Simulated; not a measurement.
## Calculated gradients around a point defect for CdS with Sn replacing Cd

Defect: Sn replacing Cd, neutral cell, 48 atoms; a supercell of CdS (wurtzite type, P6_3mc) built from a COD entry, with the ions relaxed around the defect (PBE).

```cif
data_structure
_symmetry_space_group_name_H-M 'P 1'
_symmetry_Int_Tables_number 1
_cell_length_a 8.3000
_cell_length_b 12.4500
_cell_length_c 13.4740
_cell_angle_alpha 90.000
_cell_angle_beta 90.000
_cell_angle_gamma 120.000
_cell_volume 1205.80
loop_
_atom_site_label
_atom_site_type_symbol
_atom_site_fract_x
_atom_site_fract_y
_atom_site_fract_z
_atom_site_occupancy
Sn1 Sn 0.13441 0.23700 0.00508 1
Cd2 Cd 0.16736 0.22158 0.49781 1
Cd3 Cd 0.17110 0.55636 0.99802 1
Cd4 Cd 0.16769 0.55583 0.49862 1
Cd5 Cd 0.16971 0.89840 0.99994 1
Cd6 Cd 0.16839 0.88701 0.50293 1
Cd7 Cd 0.64891 0.21796 0.99834 1
Cd8 Cd 0.66914 0.22353 0.50152 1
Cd9 Cd 0.68577 0.56192 0.99973 1
Cd10 Cd 0.67448 0.55619 0.49781 1
Cd11 Cd 0.65228 0.87866 0.00018 1
Cd12 Cd 0.66532 0.88455 0.49716 1
Cd13 Cd 0.34615 0.10559 0.25629 1
Cd14 Cd 0.32704 0.11419 0.75066 1
Cd15 Cd 0.34115 0.44405 0.25351 1
Cd16 Cd 0.33866 0.44941 0.74131 1
Cd17 Cd 0.33540 0.77351 0.24772 1
Cd18 Cd 0.33450 0.77926 0.75103 1
Cd19 Cd 0.83750 0.10804 0.25309 1
Cd20 Cd 0.82250 0.10727 0.74165 1
Cd21 Cd 0.83793 0.44154 0.24710 1
Cd22 Cd 0.83581 0.44485 0.75087 1
Cd23 Cd 0.83936 0.77675 0.24859 1
Cd24 Cd 0.83398 0.77759 0.75003 1
S25 S 0.17736 0.21756 0.20445 1
S26 S 0.16008 0.22419 0.68732 1
S27 S 0.17213 0.55121 0.18665 1
S28 S 0.16597 0.55818 0.68644 1
S29 S 0.17274 0.88766 0.18782 1
S30 S 0.16859 0.89160 0.69081 1
S31 S 0.67304 0.21875 0.18666 1
S32 S 0.65984 0.22384 0.68891 1
S33 S 0.67216 0.55408 0.18777 1
S34 S 0.67406 0.55718 0.68563 1
S35 S 0.67031 0.88681 0.18828 1
S36 S 0.66357 0.88412 0.68486 1
S37 S 0.33558 0.10922 0.44329 1
S38 S 0.31296 0.12139 0.94062 1
S39 S 0.33826 0.44582 0.44131 1
S40 S 0.36300 0.46804 0.92821 1
S41 S 0.33285 0.77687 0.43606 1
S42 S 0.32060 0.77747 0.93870 1
S43 S 0.83137 0.10914 0.44102 1
S44 S 0.78167 0.09158 0.92710 1
S45 S 0.83637 0.44289 0.43530 1
S46 S 0.83627 0.44070 0.93910 1
S47 S 0.83835 0.77794 0.43669 1
S48 S 0.83834 0.78270 0.93803 1
```

Atom numbers follow the list; atoms alike are taken as one site, whose name carries the number of the first.

The defect sits at fractional position (0.1344, 0.2370, 0.0051).

The numbers come from a DFT calculation (PBE, plane waves and PAW, scalar-relativistic, 420 eV cutoff, Γ-centred 3×2×2 k-points, Fermi–Dirac smearing 0.01 eV).

Conventions: |V_zz| ≥ |V_yy| ≥ |V_xx|, η = (V_xx − V_yy)/V_zz, C_Q = eQV_zz/h.

Moments used: Q(33S) = -69.40 mb. A dash for C_Q marks nuclei without such a moment.

The last gradient column comes from a run on the pure host: its own cell of 4 atoms at the same lattice, PBE, 9×9×5 k-points, ions relaxed with PBE. Small differences can come from the two k-meshes.

Question: List the sites by distance from the defect with their parameters.

Answer: The run is not spin-polarised.

```csv
site,atoms alike,distance (Å),to the next image (Å),V_zz (10²¹ V/m²),η,C_Q (MHz),V_zz (η) in the pure host
Sn,1,0.00,8.30,2.62,0.76,–,Cd 0.29 (0.00)
S38,1,2.67,6.28,2.36,0.23,-3.97,-0.067 (0.00)
S25,1,2.74,8.27,-2.89,0.24,4.85,-0.067 (0.00)
S40,1,2.74,8.29,-3.44,0.10,5.77,-0.067 (0.00)
S44,1,2.77,6.56,-4.29,0.12,7.20,-0.067 (0.00)
Cd3,1,3.83,7.46,1.19,0.71,–,0.29 (0.00)
Cd6,1,8.08,8.13,-0.94,0.43,–,0.29 (0.00)
S41,1,8.40,8.53,0.55,0.64,-0.924,-0.067 (0.00)
```

The nearest sites are listed, then the nearest (where missing) and the farthest of each element: 8 of 48 sites, with |V_zz| up to 2.78 on the others.

Against the pure host, among the host's own atoms, the gradient tensor moves most on S44 at 2.77 Å, by 4.31 along its most changed direction (V_zz from -0.067 to -4.29, now along another axis); on S41, the farthest listed (8.40 Å), it moves by 0.57. On S38, S40, S44 and S41 the largest value lies along another axis than in the host, so the two V_zz can't be compared directly.

The impurity has 4 S at 2.67–2.77 Å. Its isomer shift, from the density at the nucleus and a line fitted to measured compounds (rms miss 0.12 mm/s), is 3.80 mm/s against SnO₂, with ΔE_Q = -0.24 mm/s.

The defect repeats with the cell of 48 atoms, so it feels its images. Cd6 and S41 lie about as near to a second image as to the first, so V_zz and η there (zeros too) aren't those beside a lone defect. The shape of the repeated cell lowers the symmetry of the defect's site from 3m to 1, so η and the spread among like neighbours partly reflect the cell. Without spin–orbit coupling (the program notes it for Cd and Sn) the gradients can shift by some per cent, and by up to a factor of two as the program warns. With a gap of 0.6 eV on this mesh, small gradients can still move by 0.1 × 10²¹ V/m² or more as the k-mesh gets denser.

The relaxation (8 steps) took 14 min of wall time (56 min of CPU time) and 8.2 GiB at its peak, on 4 threads of Arm Neoverse V2 (aarch64; 8 cores open to the job, memory cap 10.0 GiB, no GPU), a shared host with a load of 0.8 a core.
